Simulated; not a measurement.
A plane-wave DFT run (scalar-relativistic PAW potentials unless the input names others): input and command.

```yaml
crystal:
  lattice:
    - [0.0, 2.9396121609, 2.9396121609]
    - [2.9396121609, 0.0, 2.9396121609]
    - [2.9396121609, 2.9396121609, 0.0]
  atoms:
    - { symbol: S, position: [0.25, 0.25, 0.25] }
    - { symbol: S, position: [0.0, 0.0, 0.0] }
basis:
  ecutwfc: 420
kpoints:
  mp_grid: { grid: [12, 12, 12], kspacing: 0.3 }
hamiltonian:
  xc: pbe
scf:
  occupations: { method: gaussian, width: 0.1 }
  max_iter: 60
output:
  forces: true
  eigenvalues: true
  stress: true
```

```bash
dft run input.yaml --threads 1 --pin off --max-ram 1331MiB --backend cpu --events-out ev --progress --plain --runs-dir out
```

Task: Will this input run?

Result: The program refuses it, because of a mesh typed together with a spacing (kpoints.mp_grid.kspacing: not typed → 0.3). Without that key it is accepted.

Abridged log:
```
Error: invalid value for `kpoints.mp_grid.kspacing`: mutually exclusive with `grid` — set one or the other
```